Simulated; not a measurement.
Run on NaFeO₂ (R-3m) — U = 3 eV on Fe d

Method: DFT, PBE+U, all-electron LAPW, scalar-relativistic.

Command: `dft run input.yaml --threads 2 --pin off --max-ram 6144MiB --backend cpu --events-out ev --progress --plain --runs-dir out`

```yaml
crystal:
  lattice:
    - [1.5093688722, 0.8714345246, 5.311356463]
    - [-1.5093688722, 0.8714345246, 5.311356463]
    - [0.0, -1.7428690493, 5.311356463]
  atoms:
    - { symbol: Na, position: [0.0, 0.0, 0.0] }
    - { symbol: Fe, position: [0.5, 0.5, 0.5], spin: 3.0 }
    - { symbol: O, position: [0.778, 0.778, 0.778] }
    - { symbol: O, position: [0.222, 0.222, 0.222] }
magnetization:
  spin_polarized: true
kpoints:
  mp_grid: { grid: [10, 10, 10] }
scf:
  occupations: { method: fermi_dirac, width: 0.05 }
hamiltonian:
  xc: pbe
  pseudopotentials: { kind: all_electron, lapw: { basis_error: 0.001 } }
  hubbard: { sites: [{ species: Fe, l: d, u_eff: 3 }] }
output:
  forces: true
  stress: true
  eigenvalues: true
  hubbard: { sites: [{ species: Fe, l: d }] }
  populations: true
  dos: { projected: true, de: 0.1, e_range: [-10, 8] }
```

Log:

```
Na: projections on atomic orbitals take those of the free atom 1s2 2s2 2p6 3s1, of charge +0.00 (hamiltonian.pseudopotentials.projection_atoms)
Fe: projections on atomic orbitals take those of the free atom 1s2 2s2 2p6 3s2 3p6 3d6 4s2, of charge +0.00 (hamiltonian.pseudopotentials.projection_atoms)
O: projections on atomic orbitals take those of the free atom 1s2 2s2 2p4, of charge +0.00 (hamiltonian.pseudopotentials.projection_atoms)
LAPW: plane waves up to 10.641 Å⁻¹, error target 1.0e-3 eV per atom; small_component_spin mean_spin; O in spheres of 0.883 Å, 8 of its electrons in bands, Dirac shells []; Na in spheres of 1.070 Å, 9 of its electrons in bands, Dirac shells []; Fe in spheres of 1.070 Å, 16 of its electrons in bands, Dirac shells [] (how accurate: hamiltonian.pseudopotentials.lapw.basis_error, Limitations)
Engine: dft
Pseudopotentials: kind: all_electron
Pseudopotential: Na, LAPW, valence charge 9, lapw/all_electron/scalar/gaussian/Na, Koelling and Harmon's equation, gaussian nucleus
Pseudopotential: Fe, LAPW, valence charge 16, lapw/all_electron/scalar/gaussian/Fe, Koelling and Harmon's equation, gaussian nucleus
Pseudopotential: O, LAPW, valence charge 8, lapw/all_electron/scalar/gaussian/O, Koelling and Harmon's equation, gaussian nucleus
Functional definition: PBE
  parameter kappa = 0.804
  parameter beta = 0.06672455060314922
  exchange = pbe_x(kappa = kappa, mu = beta*pi^2/3)
  correlation = pbe_c(beta = beta)
Crystal: 4 atoms, lattice volume = 41.917 Å³
Basis set: ecut = 431.4444109249924 eV, 839 PW (Γ), FFT grids on a1−a3, a2−a3, a3, exchange–correlation at level 2
Bands: 27, of which v1, the nominal top of the filled ones, is band 21 counted from 1 (20 counted from 0)
Symmetry: 12 space group operations
Space group: R-3m (ITA 166), of the structure as read, at distance tolerance 3.5e-5 Å
Magnetic group: BNS 166.97 (UNI 1327), of the structure as read, at distance tolerance 3.5e-5 Å
k-points: 116 of 1000
Non-local potential: Na, projectors of the file, none
Non-local potential: Fe, projectors of the file, none
Non-local potential: O, projectors of the file, none
Initial density: superposition of atomic densities (chi_scale 0.1, normalization cell, long waves kept (reshape's long-wave potential 0.25 eV rms))
[...]
  atom   4  O      0.00000000    -0.00000000     4.08996177
  max |Σ_I F_I| component: 1.83e-30 eV/Å
--- Stress (GPa, compression-positive) ---
       25.944870       0.000000       0.000000
        0.000000      25.944870       0.000000
        0.000000       0.000000      21.501861
  P = ⅓ Tr σ = 24.4639 GPa (244.639 kbar)
--- Band table (eV; the first three rows and the last of 232) ---
  k-point 0 ↑: bands = ["-495.1498", "-495.1497", "-81.1871", "-47.2813", "-47.0988", "-47.0988", "-41.6261", "-13.5430", "-13.4807", "-13.4807", "-9.8483", "-7.5986", "1.9956", "1.9956", "2.0794", "4.0260", "4.0260", "6.8139", "7.5985", "7.8388", "7.8388", "10.2109", "10.2109", "12.3984", "16.8790", "18.8910", "25.1258"]
  k-point 1 ↑: bands = ["-495.1498", "-495.1498", "-81.1866", "-47.2806", "-47.1035", "-47.0999", "-41.6240", "-13.5368", "-13.5035", "-13.4852", "-9.7361", "-7.6522", "2.0427", "2.0849", "2.2024", "3.9268", "3.9687", "6.6888", "7.5204", "7.7515", "7.7896", "9.8497", "10.1469", "12.8323", "17.1669", "19.1407", "24.2111"]
  k-point 2 ↑: bands = ["-495.1499", "-495.1498", "-81.1855", "-47.2790", "-47.1157", "-47.1028", "-41.6186", "-13.5620", "-13.5199", "-13.4970", "-9.4302", "-7.7890", "2.1456", "2.3167", "2.5525", "3.6495", "3.8651", "6.2511", "7.1204", "7.5574", "8.0822", "8.9608", "10.0515", "13.8147", "17.6941", "19.8179", "22.4551"]
  k-point 115 ↓: bands = ["-494.8805", "-494.8804", "-76.2304", "-42.4426", "-42.2632", "-42.2632", "-41.6183", "-13.5449", "-13.4734", "-13.4734", "-9.1274", "-7.1577", "5.1110", "5.2369", "5.2369", "6.9115", "8.3987", "8.3987", "11.0676", "11.0676", "12.0067", "13.9777", "13.9777", "14.4181", "16.6448", "18.9174", "25.8980"]
Occupation matrices written to <dir>
--- Löwdin populations: 4 sites ---
  site symbol       q [e]    m [muB]
     0     Na     10.3078     0.0183
     1     Fe     24.3354     4.1250
     2      O      9.0762     0.4119
     3      O      9.0762     0.4119
  spilling = 0.003855 (of n_electrons = 53.000000)
--- Occupation matrices: 1 shell (run DFT+U table (ortho-atomic); ε = 3.92e-3) ---
  Fe1 d_3D: site group D3d (-3m)
  Fe1 d_3D up     Tr n = 4.9782  λ = 0.993 0.993 0.996 0.998 0.998  [5× z2 0.20 Eg(0.80)]
  Fe1 d_3D dn     Tr n = 0.8782  λ = 0.094 0.094 0.097 0.297 0.297  [3× z2 0.33 Eg(0.67) | 2× xz 0.28 Eg(1.00)]
  Tr n, λ and their labels are of the run-group-symmetrised matrices; stabiliser: 12 of 24 elements of G0×{1,Θ} (closed), max defect 2.5e-15 at τ = 8.3e-4
```

occupations.tsv:

```
# site	symbol	l	channel	k	occupation	cluster	real_ylm_label	real_ylm_weight	cubic_label	cubic_weight	pseudocubic_irrep	site_irrep	w_site_irrep	cell_site_irrep	w_cell_site_irrep
# projection_atom_Na: 1s2 2s2 2p6 3s1
# projection_atom_Fe: 1s2 2s2 2p6 3s2 3p6 3d6 4s2
# projection_atom_O: 1s2 2s2 2p4
# site_irrep/w_site_irrep = the cluster's dominant irrep under the shell's site group (Mulliken, in the setting of the per-shell frame z, x; double-valued rows on a spinor block under rep=spin_orbital) and its weight, the cluster's purity; - without a site group
# cell_site_irrep/w_cell_site_irrep = the same under the site's group on the run's cell, the crystal's operations that keep its lattice, with its own per-shell comment where it differs; - as there, and where that group is no smaller or either group is refused
# basis = run DFT+U table (ortho-atomic)
# labels = run-group-symmetrised matrices
# epsilon = 0.0039211 provisional = false under_converged = false
# stabiliser = 12/24 closed max_defect = 2.5055e-15 tolerance = 0.00083179
# site 1 Fe l=2_3D: orbit=1, site group D3d (-3m), |G|=12, z=[0.000000, -0.000000, 1.000000], x=[1.000000, 0.000000, 0.000000], rep=spin
1	Fe	2_3D	up	0	0.993129	0	z2	0.2000	z2	0.2000	-	Eg	0.8000	-	-
1	Fe	2_3D	up	1	0.993129	0	z2	0.2000	z2	0.2000	-	Eg	0.8000	-	-
1	Fe	2_3D	up	2	0.995768	0	z2	0.2000	z2	0.2000	-	Eg	0.8000	-	-
1	Fe	2_3D	up	3	0.998090	0	z2	0.2000	z2	0.2000	-	Eg	0.8000	-	-
1	Fe	2_3D	up	4	0.998090	0	z2	0.2000	z2	0.2000	-	Eg	0.8000	-	-
# Tr n = 4.978207
1	Fe	2_3D	dn	0	0.093978	0	z2	0.3333	z2	0.3333	-	Eg	0.6667	-	-
1	Fe	2_3D	dn	1	0.093978	0	z2	0.3333	z2	0.3333	-	Eg	0.6667	-	-
1	Fe	2_3D	dn	2	0.097098	0	z2	0.3333	z2	0.3333	-	Eg	0.6667	-	-
1	Fe	2_3D	dn	3	0.296580	1	xz	0.2834	xz	0.2834	-	Eg	1.0000	-	-
1	Fe	2_3D	dn	4	0.296580	1	xz	0.2834	xz	0.2834	-	Eg	1.0000	-	-
# Tr n = 0.878214
```

populations.tsv:

```
# site	symbol	l	j	q_up	q_dn
# orbitals = lowdin
# n_electrons = 53.000000
# spilling = 0.003855
# projection_atom_Na: 1s2 2s2 2p6 3s1
# projection_atom_Fe: 1s2 2s2 2p6 3s2 3p6 3d6 4s2
# projection_atom_O: 1s2 2s2 2p4
0	Na	0_1S	-	0.999913	0.999911
0	Na	0_2S	-	0.990395	0.990238
0	Na	0_3S	-	0.174761	0.156997
0	Na	1_2P	-	2.998002	2.997625
1	Fe	0_1S	-	0.999993	0.999993
1	Fe	0_2S	-	0.999625	0.999634
1	Fe	0_3S	-	0.989745	0.990295
1	Fe	0_4S	-	0.263742	0.238601
1	Fe	1_2P	-	2.999995	2.999994
1	Fe	1_3P	-	2.998891	2.998461
1	Fe	2_3D	-	4.978207	0.878214
2	O	0_1S	-	0.999554	0.999409
2	O	0_2S	-	0.934920	0.900197
2	O	1_2P	-	2.809583	2.432553
3	O	0_1S	-	0.999554	0.999409
3	O	0_2S	-	0.934920	0.900197
3	O	1_2P	-	2.809583	2.432553
```

Site moments (μB): Na1 0.01, Fe2 4.10, O3 0.32, O4 0.32. Cell moment 5.00 μB.

The magnetic group in the log treats spin as a scalar label, without spin–orbit coupling.

None of this fixes the real material's magnetic order: only patterns that fit the cell were computed, at zero temperature, with a functional that can overstate moments.

It took 33 s on 2 threads of AMD EPYC 9R45 96-Core Processor (Zen 5), with other jobs on the host, peak memory 1.3 GiB.
